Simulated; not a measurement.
The system is CaNi2.

```
Ni Ca
1.0
     0.00000    3.56266    3.56266
     3.56266    0.00000    3.56266
     3.56266    3.56266    0.00000
Ni Ca
4 2
Direct
  0.12500 0.12500 0.62500
  0.12500 0.62500 0.12500
  0.62500 0.12500 0.12500
  0.12500 0.12500 0.12500
  0.75000 0.75000 0.75000
  0.50000 0.50000 0.50000
```

The cell is a database's computed one.

Base run:

```yaml
Program: an electronic-structure code
Functional: r2SCAN
Potentials_or_basis: built-in PAW
Cutoff: "500 eV (not typed: the program's choice for these potentials)"
k_mesh: 7 × 7 × 7
Occupations: fermi-dirac, width 0.05 eV
Spin: collinear spin, ferromagnetic start
Starting_moments: "[1.0, 1.0, 1.0, 1.0, 0.0, 0.0] μB"
```

Its results: band gap on the k mesh none (metal or under the smearing width); pressure -0.2 GPa; net moment 0.74 μB per cell.

Task: The run is repeated on the same cell with these changes: functional from r2SCAN to PBEsol; cutoff from 500 eV (not typed: the program's choice for these potentials) to 420 eV (not typed: the program's choice for these potentials). What comes out?

Result: Band gap on the k mesh none (metal or under the smearing width); pressure -2.5 GPa; net moment 0.00 μB per cell.

Caveats: the PAW data sets come from PBE, with cores solved anew for the run's functional, which leaves a small shift of forces and pressure; the magnetic or orbital state may not be the lowest (some runs); the starting moments weren't kept (some runs).

Wall times with 6 atoms in the input: PBEsol band structure, 2 min; r2SCAN band structure, 2.7 min. They ran on 2 threads of Intel Xeon at 2.5 GHz (Skylake/Cascade Lake). Launch command: `dft run input.yaml --threads 2 --pin off --max-ram 5120MiB --backend cpu --events-out ev --progress --plain --runs-dir out`. Each time covers all that its run computed. The hosts were shared, and the program was a development build.
